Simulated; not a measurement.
# Li3Sb: the effect of functional

Li3Sb:

```xyz
4
Lattice="0.0000 3.2941 3.2941 3.2941 0.0000 3.2941 3.2941 3.2941 0.0000" Properties=species:S:1:pos:R:3 pbc="T T T"
Sb    0.0000    0.0000    0.0000
Li    1.6471    1.6471    1.6471
Li    4.9412    4.9412    4.9412
Li    3.2941    3.2941    3.2941
```

The cell comes from a database or a generator and needn't be the stable form of this composition.

The cell isn't the ideal one: volume scaled by 1.02.

Alike in all runs:

| Property | Result |
| --- | --- |
| Program | unnamed code |
| Task | single point |
| Potentials or basis | all-electron LAPW, scalar-relativistic |
| Basis error allowed | 0.002 eV/atom |
| k mesh | 7 × 7 × 7 |
| Occupations | fermi-dirac, width 0.05 eV |
| Spin | no spin polarisation |

```tsv
functional	cutoff	gap on the mesh (eV)	pressure (GPa)
LDA	136 eV (chosen from the basis error)	0.82	-2.9
PBEsol	135 eV (chosen from the basis error)	?	?
r2SCAN	135 eV (chosen from the basis error)	1.19	-0.6
```

Problem. What does the run with functional PBEsol give?

Solution. gap on the mesh 0.79 eV; pressure -1.4 GPa.

Caveats: spin-orbit coupling is left out, which moves the levels of the heavy elements; an odd mesh through Γ misses points on the zone boundary, where band edges often lie.

Wall-clock times with 4 atoms in the input: LDA single point, 1.1 s; PBEsol single point, 1.5 s; r2SCAN single point, 1.9 s. They ran on 2 threads of Intel Xeon 6975P-C (Granite Rapids). Each time covers all that its run computed. The hosts were shared, so the times are rough. The program was a development build.
